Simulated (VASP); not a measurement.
The system is PbAu2.

```
CELL_PARAMETERS angstrom
0.00000 3.96350 3.96350
3.96350 0.00000 3.96350
3.96350 3.96350 0.00000
ATOMIC_POSITIONS crystal
Pb 0.75000 0.75000 0.75000
Pb 0.50000 0.50000 0.50000
Au 0.12500 0.62500 0.12500
Au 0.12500 0.12500 0.62500
Au 0.62500 0.12500 0.12500
Au 0.12500 0.12500 0.12500
```

| Property | Result |
| --- | --- |
| Program | VASP 6.6.1 |
| Task | relaxation of cell and atoms |
| Functional | BLYP |
| Potentials or basis | VASP PAW PBE potentials, release 64 (Pb_d, Au) |
| Cutoff | 600 eV |
| k mesh | 6 × 6 × 6 |
| Occupations | fermi-dirac, width 0.05 eV |
| Spin | no spin polarisation |

At the start: pressure 15.7 GPa; volume 20.75 Å³/atom.

Question: Where does the relaxation end?

Answer: Over 17 steps the energy falls by 146.5 meV/atom and the volume is 24.28 Å³/atom (+17.0 %); space group Fd-3m (No. 227, to 0.05 Å).

The path:
| step | energy change (eV) | largest force (eV/Å) | pressure (GPa) | volume (Å³) |
| --- | --- | --- | --- | --- |
| 1 | 0.0000 | 0.0000 | 15.71 | 124.53 |
| 2 | -0.4898 | 0.0000 | -5.68 | 164.92 |
| 3 | -0.8791 | 0.0000 | -0.06 | 145.86 |
| 4 | -0.8789 | 0.0000 | 0.15 | 145.41 |
| 5 | -0.8790 | 0.0000 | 0.15 | 145.42 |
| 6 | -0.8790 | 0.0000 | 0.15 | 145.43 |
| 7 | -0.8790 | 0.0000 | 0.13 | 145.43 |
| 8 | -0.8790 | 0.0000 | 0.13 | 145.43 |
| 9 | -0.8790 | 0.0000 | 0.13 | 145.43 |
| 10 | -0.8790 | 0.0000 | 0.14 | 145.43 |
| 11 | -0.8790 | 0.0000 | 0.14 | 145.44 |
| 12 | -0.8790 | 0.0000 | 0.14 | 145.44 |
| 13 | -0.8790 | 0.0000 | 0.13 | 145.45 |
| 14 | -0.8790 | 0.0000 | 0.13 | 145.46 |
| 15 | -0.8790 | 0.0000 | 0.11 | 145.49 |
| 16 | -0.8790 | 0.0000 | 0.07 | 145.55 |
| 17 | -0.8791 | 0.0000 | 0.01 | 145.67 |

Final structure:
```
Pb Au
1.0
     0.00000    4.17620    4.17620
     4.17620    0.00000    4.17620
     4.17620    4.17620    0.00000
Pb Au
2 4
Direct
  0.75000 0.75000 0.75000
  0.50000 0.50000 0.50000
  0.12500 0.62500 0.12500
  0.12500 0.12500 0.62500
  0.62500 0.12500 0.12500
  0.12500 0.12500 0.12500
```

Caveat: the volume moved by over 15 % at a fixed basis, so the end points are rough; the PAW data sets were made with another functional, which shifts forces and pressure a little; the volume moved by +17 % from the deposited cell, more than functionals usually miss.

Time and hardware: the BLYP cell relaxation behind this (6 atoms in its input) took 18 min of wall time on one MPI rank of Intel Xeon Platinum 8259CL (Skylake/Cascade Lake). Command: `mpirun -np 1 vasp_std > vasp.out`. The host was shared with other jobs, which can slow a run.
